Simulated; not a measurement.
# MnAu under changes of volume

One of the cells (16.827 Å³/atom); the others are scaled copies at fixed shape and fractional positions:

```
Au Mn
1.0
     3.18872    0.00000    0.00000
     0.00000    3.18872    0.00000
     0.00000    0.00000    3.30986
Au Mn
1 1
Direct
  0.00000 0.00000 0.00000
  0.50000 0.50000 0.50000
```

The cell comes from a database or a generator and needn't be the stable form of this composition.

* Program: an electronic-structure code
* Functional: r2SCAN
* Potentials or basis: all-electron LAPW, scalar-relativistic
* Cutoff: 248 eV (chosen from the basis error)
* Basis error allowed: 0.001 eV/atom
* k mesh: 8 × 8 × 8
* Occupations: fermi-dirac, width 0.05 eV
* Spin: collinear spin, ferromagnetic start
* Starting moments: [0.0, 4.0] μB

```csv
volume (Å³/atom),energy over the lowest point (meV/atom),pressure (GPa),moment (μB per cell)
15.818,15.37,6.7,4.28
16.154,4.51,3.6,4.30
16.491,0.00,0.8,4.32
16.827,1.09,-1.7,4.34
17.164,?,?,?
17.500,17.24,-5.8,4.39
17.837,31.17,-7.4,4.41
```

Problem. What does the run at 17.164 Å³/atom give?

Solution. Energy over the lowest point 7.04 meV/atom; pressure -3.9 GPa; moment 4.37 μB per cell.

Worked out: A Birch-Murnaghan fit of order 3 (a polynomial in V^(-2/3)) to the other rows has its minimum at 16.59 Å³/atom with B0 = V·E''(V) = 126 GPa and B' = 5.7 at fixed shape and positions, which overstates the stiffness. It gives 7.05 meV/atom at 17.164 Å³/atom, against the run's 7.04, and -dE/dV = -3.9 GPa, against -3.9. A straight line through the other rows of the moment, of slope 0.0653 μB per Å³/atom, gives 4.37 μB, against the run's 4.37.

Energies are extrapolated to zero smearing.

Time and hardware: 7 timed runs behind this (r2SCAN single point; inputs of 2 atoms) took 61 to 68 s of wall time each (median 66 s), on 2 threads of Arm Neoverse V1. Launch command: `dft run input.yaml --threads 2 --pin off --max-ram 6144MiB --backend cpu --events-out ev --progress --plain --runs-dir out`. The hosts were shared, and the program was a development build.
